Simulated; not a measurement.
# SrF2: molecular dynamics by PAW and LAPW

How do the atoms of SrF2 move (15 steps of 2 fs at constant energy, with velocities drawn for 1200 K), by PAW and LAPW? Both runs start alike, so that frozen cores can be judged against all electrons.

Method: DFT LDA, scalar-relativistic.

## Step 1: The starting structure

The cell holds 3 atoms (F2Sr): a = 4.101 Å, b = 4.101 Å, c = 4.101 Å, α = 60.00°, β = 60.00°, γ = 60.00°.

Structure file:

```cif
data_structure
_symmetry_space_group_name_H-M 'P 1'
_symmetry_Int_Tables_number 1
_cell_length_a 4.1009
_cell_length_b 4.1009
_cell_length_c 4.1009
_cell_angle_alpha 60.000
_cell_angle_beta 60.000
_cell_angle_gamma 60.000
_cell_volume 48.77
loop_
_atom_site_label
_atom_site_type_symbol
_atom_site_fract_x
_atom_site_fract_y
_atom_site_fract_z
_atom_site_occupancy
Sr1 Sr 0.00000 0.00000 0.00000 1
F1 F 0.25000 0.25000 0.25000 1
F2 F 0.75000 0.75000 0.75000 1
```

The cell comes from a crystallographic database entry that wasn't checked; take it as a given geometry, which may be far from equilibrium.

## Step 2: PAW on the default files

input.yaml reads:

```yaml
crystal:
  lattice:
    - [0.0, 2.8998, 2.8998]
    - [2.8998, 0.0, 2.8998]
    - [2.8998, 2.8998, 0.0]
  atoms:
    - { symbol: Sr, position: [0.0, 0.0, 0.0] }
    - { symbol: F, position: [0.25, 0.25, 0.25] }
    - { symbol: F, position: [0.75, 0.75, 0.75] }
kpoints:
  mp_grid: { grid: [6, 6, 6] }
scf:
  occupations: { method: fermi_dirac, width: 0.08 }
hamiltonian:
  xc: lda
  pseudopotentials: { kind: paw }
output:
  forces: true
  stress: true
md:
  timestep: 2.0
  n_steps: 15
  ensemble: nve
  temperature: 1200
  initial_velocities: maxwell_boltzmann
  seed: 578206
```

Command:

```console
dft run input.yaml --threads 2 --pin off --max-ram 8192MiB --backend cpu --events-out ev --progress --plain --runs-dir out
```

Output (excerpt; [...] marks lines left out):

```text
Warning: md: disabling space-group detection — thermal motion breaks the input geometry's symmetry, so no spatial operation reduces the k-mesh or symmetrises the density; time reversal is kept, so that k and −k are solved as one point where they differ and the mesh holds both, and exact [...]
Warning: output.stress: scf.convergence.dr2_threshold = 3e-9 eV (the default of an md: trajectory) is looser than the 3e-10 eV advised for a printed stress (1e-10 eV for each atom of the cell: 3). What an SCF threshold leaves in a stress goes as its square root, and in the free energy as [...]
Pseudopotentials: kind: paw
Pseudopotential: Sr, paw, valence charge 10, recommended cutoff 420 eV (normal)
Pseudopotential: F, paw, valence charge 7, recommended cutoff 420 eV (normal)
Functional definition: SPW92
[...]
Crystal: 3 atoms, lattice volume = 48.768 Å³
Basis set: ecut = 420 eV, 941 PW (Γ)
Bands: 16, of which v1, the nominal top of the filled ones, is band 12 counted from 1 (11 counted from 0)
Symmetry: 1 space group operations
k-points: 112 of 216 (time reversal used)
[...]
SCF iter   1: F=—  HF=-5038.284130 eV  |F-HF|=—  |Δ(HF+E_count)|=         —  Δρ=1.84e-2  dr2=1.20e-1  ethr=1.77e-3  ⟨swp⟩=8.9  Hψ=11743  notcnv=0
[...]
md step     0: t =     0.00 fs  T =  1200.0 K  F+E_penalty+E_count = -5038.25179013 eV  E_kin = 0.310224 eV  conserved = -5037.94156613 eV  P_inst = -4.1402 GPa  (7 SCF iters)
[...]
md step     3: t =     6.00 fs  T =  1121.0 K  F+E_penalty+E_count = -5038.23146799 eV  E_kin = 0.289813 eV  conserved = -5037.94165485 eV  P_inst = -3.9259 GPa  (7 SCF iters)
[...]
md step     4: t =     8.00 fs  T =  1057.2 K  F+E_penalty+E_count = -5038.21496044 eV  E_kin = 0.273295 eV  conserved = -5037.94166526 eV  P_inst = -3.7544 GPa  (7 SCF iters)
[...]
SCF iter   1: F=—  HF=-5038.193521 eV  |F-HF|=—  |Δ(HF+E_count)|=         —  Δρ=3.05e-4  dr2=9.37e-6  ethr=3.10e-8  ⟨swp⟩=3.4  Hψ=8036  notcnv=0
```

## Step 3: More of the same log: 15 steps of 2.0 fs from 1200 K

The log, continued (excerpt; [...] marks lines left out):

```text
[...]
SCF iter   2: F=—  HF=-5038.193519 eV  |F-HF|=—  |Δ(HF+E_count)|=   1.80e-6  Δρ=1.22e-4  dr2=7.25e-7  ethr=3.10e-8  ⟨swp⟩=2.0  Hψ=2537  notcnv=0
[...]
md step     5: t =    10.00 fs  T =   974.2 K  F+E_penalty+E_count = -5038.19351957 eV  E_kin = 0.251863 eV  conserved = -5037.94165688 eV  P_inst = -3.5345 GPa  (5 SCF iters)
[...]
md step     7: t =    14.00 fs  T =   758.8 K  F+E_penalty+E_count = -5038.13772051 eV  E_kin = 0.196160 eV  conserved = -5037.94156002 eV  P_inst = -2.9749 GPa  (3 SCF iters)
[...]
md step     9: t =    18.00 fs  T =   505.7 K  F+E_penalty+E_count = -5038.07208339 eV  E_kin = 0.130740 eV  conserved = -5037.94134316 eV  P_inst = -2.3332 GPa  (3 SCF iters)
[...]
md step    11: t =    22.00 fs  T =   272.2 K  F+E_penalty+E_count = -5038.01142631 eV  E_kin = 0.070363 eV  conserved = -5037.94106318 eV  P_inst = -1.7441 GPa  (3 SCF iters)
[...]
md step    15: t =    30.00 fs  T =   113.2 K  F+E_penalty+E_count = -5037.97015739 eV  E_kin = 0.029272 eV  conserved = -5037.94088561 eV  P_inst = -1.2521 GPa  (6 SCF iters)
SCF converged after 6 iterations
Free energy (F): -5037.970157 eV
[...]
E sigma→0 (E₀):  -5037.970157 eV
Fermi energy:    6.066889 eV
[...]
--- Forces (eV/Å), atoms counted from 1 ---
  atom   1  Sr     0.94695936     1.00999272    -1.24377392
  atom   2  F     -1.05719532    -1.05873133     1.24080985
  atom   3  F      0.11023486     0.04873773     0.00297506
[...]
--- Stress (GPa, compression-positive) ---
       -1.039039       3.026881      -2.785330
        3.026881      -1.178942      -2.966656
       -2.785329      -2.966656      -1.826801
  P = ⅓ Tr σ = -1.3483 GPa (-13.483 kbar)
--- MD trajectory: 15 steps, t = 0.0 → 30.0 fs ---
  final state: T = 113.2 K   F+E_penalty+E_count = -5037.97015739 eV   E_kin = 0.029272 eV
  conserved energy: peak-to-peak 8.202e-4 eV (2.734e-4 eV/atom) over 30.0 fs
```

Run time: 45 s. Hardware: 2 threads of Arm Neoverse V1, shared host; peak memory 0.41 GiB.

## Step 4: What the atoms did

Every step; energies are changes from step 0; msd is the mean square displacement from the start, the centre of mass held:

```csv
time (fs),T (K),potential energy change (meV/atom),total energy change (meV/atom),pressure (GPa),msd F (Å²),msd Sr (Å²)
0.0,1200,0.0,0.00,-4.1,0.000,0.000
2.0,1192,0.7,-0.01,-4.1,0.000,0.000
4.0,1166,2.9,-0.02,-4.0,0.002,0.000
6.0,1121,6.8,-0.03,-3.9,0.004,0.001
8.0,1057,12.3,-0.03,-3.8,0.008,0.001
10.0,974,19.4,-0.03,-3.5,0.012,0.001
12.0,874,28.1,-0.02,-3.3,0.016,0.002
14.0,759,38.0,0.00,-3.0,0.021,0.003
16.0,634,48.8,0.03,-2.7,0.026,0.003
18.0,506,59.9,0.07,-2.3,0.031,0.004
20.0,382,70.6,0.12,-2.0,0.036,0.005
22.0,272,80.1,0.17,-1.7,0.040,0.005
24.0,184,87.7,0.21,-1.5,0.043,0.006
26.0,126,92.8,0.23,-1.4,0.046,0.006
28.0,102,94.9,0.24,-1.3,0.047,0.007
30.0,113,93.9,0.23,-1.3,0.048,0.007
```

time (fs), T (K) and a bar:
```
      0.0       1200 ##############################
      2.0       1192 ##############################
      4.0       1166 #############################
      6.0       1121 ############################
      8.0       1057 ##########################
     10.0        974 ########################
     12.0        874 #####################
     14.0        759 ##################
     16.0        634 ###############
     18.0        506 ###########
     20.0        382 ########
     22.0        272 #####
     24.0        184 ##
     26.0        126 #
     28.0        102 
     30.0        113
```

## Step 5: Snapshots as a file

Positions (Å) and forces (eV/Å):

```xyz
3
Lattice="0.000 2.900 2.900 2.900 0.000 2.900 2.900 2.900 0.000" Properties=species:S:1:pos:R:3:forces:R:3 pbc="T T T" time_fs=4.0 T=1166 dE=0.0088
Sr   -0.006   -0.007    0.012    0.089    0.102   -0.161
F     1.476    1.479    1.402   -0.118   -0.124    0.182
F     4.351    4.353    4.340    0.029    0.022   -0.021
3
Lattice="0.000 2.900 2.900 2.900 0.000 2.900 2.900 2.900 0.000" Properties=species:S:1:pos:R:3:forces:R:3 pbc="T T T" time_fs=8.0 T=1057 dE=0.0368
Sr   -0.012   -0.014    0.024    0.217    0.240   -0.345
F     1.501    1.507    1.356   -0.276   -0.285    0.385
F     4.352    4.357    4.331    0.059    0.045   -0.040
3
Lattice="0.000 2.900 2.900 2.900 0.000 2.900 2.900 2.900 0.000" Properties=species:S:1:pos:R:3:forces:R:3 pbc="T T T" time_fs=12.0 T=874 dE=0.0843
Sr   -0.017   -0.020    0.036    0.383    0.416   -0.553
F     1.524    1.533    1.313   -0.471   -0.480    0.609
F     4.354    4.361    4.321    0.088    0.065   -0.056
3
Lattice="0.000 2.900 2.900 2.900 0.000 2.900 2.900 2.900 0.000" Properties=species:S:1:pos:R:3:forces:R:3 pbc="T T T" time_fs=16.0 T=634 dE=0.1464
Sr   -0.022   -0.026    0.046    0.577    0.617   -0.776
F     1.543    1.555    1.275   -0.689   -0.696    0.840
F     4.356    4.366    4.311    0.112    0.079   -0.064
3
Lattice="0.000 2.900 2.900 2.900 0.000 2.900 2.900 2.900 0.000" Properties=species:S:1:pos:R:3:forces:R:3 pbc="T T T" time_fs=18.0 T=506 dE=0.1797
Sr   -0.024   -0.029    0.051    0.675    0.719   -0.886
F     1.551    1.563    1.258   -0.796   -0.802    0.950
F     4.358    4.368    4.306    0.121    0.083   -0.064
3
Lattice="0.000 2.900 2.900 2.900 0.000 2.900 2.900 2.900 0.000" Properties=species:S:1:pos:R:3:forces:R:3 pbc="T T T" time_fs=22.0 T=272 dE=0.2404
Sr   -0.027   -0.033    0.059    0.849    0.899   -1.080
F     1.561    1.576    1.231   -0.980   -0.983    1.134
F     4.362    4.374    4.295    0.131    0.084   -0.055
3
Lattice="0.000 2.900 2.900 2.900 0.000 2.900 2.900 2.900 0.000" Properties=species:S:1:pos:R:3:forces:R:3 pbc="T T T" time_fs=26.0 T=126 dE=0.2783
Sr   -0.028   -0.035    0.066    0.951    1.007   -1.207
F     1.563    1.581    1.213   -1.079   -1.080    1.240
F     4.367    4.380    4.283    0.127    0.072   -0.032
3
Lattice="0.000 2.900 2.900 2.900 0.000 2.900 2.900 2.900 0.000" Properties=species:S:1:pos:R:3:forces:R:3 pbc="T T T" time_fs=30.0 T=113 dE=0.2816
Sr   -0.028   -0.036    0.070    0.947    1.010   -1.244
F     1.557    1.577    1.205   -1.057   -1.059    1.241
F     4.373    4.387    4.272    0.110    0.049    0.003
```

## Step 6: LAPW, all electrons

Changes to input.yaml since step 2:

```diff
@@ -15,3 +15,3 @@
   xc: lda
-  pseudopotentials: { kind: paw }
+  pseudopotentials: { kind: all_electron, lapw: { basis_error: 0.001 } }
 output:
```

Command:

```console
dft run input.yaml --threads 2 --pin off --max-ram 8192MiB --backend cpu --events-out ev --progress --plain --runs-dir out
```

Output (excerpt; [...] marks lines left out):

```text
Warning: md: disabling space-group detection — thermal motion breaks the input geometry's symmetry, so no spatial operation reduces the k-mesh or symmetrises the density; time reversal is kept, so that k and −k are solved as one point where they differ and the mesh holds both, and exact [...]
LAPW: plane waves up to 8.033 Å⁻¹, error target 1.0e-3 eV per atom; small_component_spin mean_spin; F in spheres of 1.182 Å, 7 of its electrons in bands, Dirac shells []; Sr in spheres of 1.254 Å, 28 of its electrons in bands, Dirac shells []
[...]
Pseudopotentials: kind: all_electron
Pseudopotential: Sr, LAPW, valence charge 28, Koelling and Harmon's equation, gaussian nucleus
Pseudopotential: F, LAPW, valence charge 7, Koelling and Harmon's equation, gaussian nucleus
[... 1 set-up line as earlier in the session ...]
[...]
Crystal: 3 atoms, lattice volume = 48.768 Å³
Basis set: ecut = 245.86927681390821 eV, 411 PW (Γ), exchange–correlation at level 2
[...]
NSCF: frozen V_eff on 112 k-points
[...]
SCF converged after 5 iterations
Free energy (F): -91833.929159 eV
[...]
E sigma→0 (E₀):  -91833.929159 eV
Fermi energy:    7.088032 eV
[...]
--- Forces (eV/Å), atoms counted from 1 ---
  atom   1  Sr     0.94670706     1.00979525    -1.24439598
  atom   2  F     -1.05672435    -1.05816760     1.24036061
  atom   3  F      0.11002000     0.04837080     0.00405827
[...]
--- Stress (GPa, compression-positive) ---
       -1.019049       3.025162      -2.785093
        3.025162      -1.159400      -2.967849
       -2.785093      -2.967849      -1.815232
  P = ⅓ Tr σ = -1.3312 GPa (-13.312 kbar)
--- Band table (eV; the first three rows and the last of 112) ---
  k-point 0: bands = ["-317.4634", "-240.5048", "-240.5043", "-240.4906", "-113.0748", "-113.0740", "-113.0656", "-113.0642", "-113.0594", "-26.0838", "-15.3969", "-14.9464", "-8.0833", "-8.0416", "-8.0037", "1.9168", "1.9929", "2.0394", "3.4290", "3.4603", "3.6556", "10.1638", "13.7850", [...]
--- MD trajectory: 15 steps, t = 0.0 → 30.0 fs ---
  final state: T = 112.9 K   F+E_penalty+E_count = -91833.92915933 eV   E_kin = 0.029195 eV
  conserved energy: peak-to-peak 8.165e-4 eV (2.722e-4 eV/atom) over 30.0 fs
```

It took 6.7 min on 2 threads of Arm Neoverse V1, shared host; peak memory 0.53 GiB.

## Step 7: Frames and traces

Every step; energies are changes from step 0; msd is the mean square displacement from the start, the centre of mass held:

```csv
time (fs),T (K),potential energy change (meV/atom),total energy change (meV/atom),pressure (GPa),msd F (Å²),msd Sr (Å²)
0.0,1200,0.0,0.00,-4.1,0.000,0.000
2.0,1192,0.7,-0.01,-4.1,0.000,0.000
4.0,1166,2.9,-0.02,-4.0,0.002,0.000
6.0,1121,6.9,-0.03,-3.9,0.004,0.001
8.0,1057,12.4,-0.03,-3.7,0.008,0.001
10.0,974,19.5,-0.03,-3.5,0.012,0.001
12.0,873,28.2,-0.02,-3.3,0.016,0.002
14.0,758,38.2,0.00,-3.0,0.021,0.003
16.0,633,49.0,0.03,-2.6,0.026,0.003
18.0,504,60.1,0.07,-2.3,0.031,0.004
20.0,381,70.8,0.12,-2.0,0.036,0.005
22.0,271,80.3,0.17,-1.7,0.040,0.005
24.0,183,87.9,0.21,-1.5,0.043,0.006
26.0,125,92.9,0.23,-1.3,0.046,0.006
28.0,101,95.0,0.24,-1.2,0.047,0.007
30.0,113,94.0,0.23,-1.2,0.048,0.007
```

time (fs), T (K) and a bar:
```
      0.0       1200 ##############################
      2.0       1192 ##############################
      4.0       1166 #############################
      6.0       1121 ############################
      8.0       1057 ##########################
     10.0        974 ########################
     12.0        873 #####################
     14.0        758 ##################
     16.0        633 ###############
     18.0        504 ###########
     20.0        381 ########
     22.0        271 #####
     24.0        183 ##
     26.0        125 #
     28.0        101 
     30.0        113
```

## Step 8: What came out

| quantity | value |
| --- | --- |
| PAW: length | 15 steps of 2 fs |
| PAW: temperature, first and last step | 1200 and 113 K |
| PAW: temperature, second half | mean 290 K, from 102 to 634 K |
| PAW: potential energy, second half | +79 meV/atom from this run's first step |
| PAW: largest change of the total energy | 0.24 meV/atom |
| PAW: mean square displacement, second half | F 0.040, Sr 0.005 Å² |
| LAPW: length | 15 steps of 2 fs |
| LAPW: temperature, first and last step | 1200 and 113 K |
| LAPW: temperature, second half | mean 289 K, from 101 to 633 K |
| LAPW: potential energy, second half | +79 meV/atom from this run's first step |
| LAPW: largest change of the total energy | 0.24 meV/atom |
| LAPW: mean square displacement, second half | F 0.040, Sr 0.005 Å² |

The temperature starts at 1200 K and averages 290 K in the second half, where it still falls, from 634 to 113 K. The total energy strays from its start by at most 0.24 meV/atom, 0.4 % of the mean kinetic energy, so a step of 2 fs is short enough over this time. The farthest move is 0.30 Å, and the typical spacing of atoms 2.5 Å: no atom has changed site so far. From the same start the temperatures of the two runs stay within 1 K of each other. Averages from a run of 30 fs with 3 atoms are rough. LAPW took about 9 times as long as PAW (6.7 min against 45 s, on a shared host and with the outputs that each input asks for).
